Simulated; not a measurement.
**MgO2 (R-3m), random displacements**

These are results of DFT PBEsol, scalar-relativistic, plane waves, PAW, not measurements. Cutoff 420 eV, Γ-centred 6×6×6 k-points, Gaussian smearing of 0.05 eV. No spin polarisation. Energies are free energies at this smearing, counted from the undisturbed cell; pressure is positive in compression.

Zero of the scan (as given, not relaxed at this level, and it needn't be the usual structure):

```
CELL_PARAMETERS angstrom
-3.20952 -1.85302 3.49398
3.20952 -1.85302 3.49398
0.00000 3.70604 3.49398
ATOMIC_POSITIONS crystal
Mg 0.00000 0.00000 0.00000
Mg 0.50000 0.50000 0.00000
Mg 0.50000 0.00000 0.50000
Mg 0.00000 0.50000 0.50000
O 0.42879 0.42879 0.42879
O 0.92879 0.92879 0.42879
O 0.92879 0.42879 0.92879
O 0.42879 0.92879 0.92879
O 0.57121 0.57121 0.57121
O 0.07121 0.07121 0.57121
O 0.07121 0.57121 0.07121
O 0.57121 0.07121 0.07121
```

The atoms are displaced (Å, in the unstrained cell):

```tsv
atom	ux	uy	uz
Mg1	0.108	0.012	0.092
Mg2	0.005	0.095	0.241
Mg3	-0.051	0.204	0.139
Mg4	-0.225	0.152	0.032
O5	-0.060	-0.401	-0.390
O6	-0.353	-0.177	0.011
O7	-0.092	-0.180	-0.288
O8	0.068	-0.018	0.025
O9	0.092	0.102	0.108
O10	0.405	-0.110	0.229
O11	-0.008	0.116	-0.081
O12	0.111	0.206	-0.116
```

Strain (Voigt, engineering shear): (-0.0004, 0.0143, -0.0027, 0.0007, 0.0146, -0.0025).

(1) What are the energy change, the stress and the forces?

## Answers

(1) ΔE = 1032.1 meV/atom; stress (xx, yy, zz, yz, xz, xy; compression positive) (11.48, 52.52, 4.35, 4.74, 11.54, -14.04) GPa; gap on the mesh 0.09 eV.
| atom | Fx (eV/Å) | Fy | Fz |
| --- | --- | --- | --- |
| Mg1 | -0.92 | 0.54 | -0.79 |
| Mg2 | 1.09 | -20.55 | -6.41 |
| Mg3 | 0.43 | -2.59 | -1.23 |
| Mg4 | 13.34 | -14.50 | 8.52 |
| O5 | -1.38 | 21.63 | 7.85 |
| O6 | 1.69 | 0.74 | 1.66 |
| O7 | 1.73 | 5.36 | 5.59 |
| O8 | -0.16 | 0.71 | -1.12 |
| O9 | -0.36 | -0.16 | -1.21 |
| O10 | -15.25 | 9.95 | -13.60 |
| O11 | 0.36 | -1.00 | -1.63 |
| O12 | -0.58 | -0.12 | 2.37 |

Cost: 1 run of about 2.4 core-minutes, on Intel Xeon Processor @ 2.50GHz (Skylake/Cascade Lake) (shared hosts).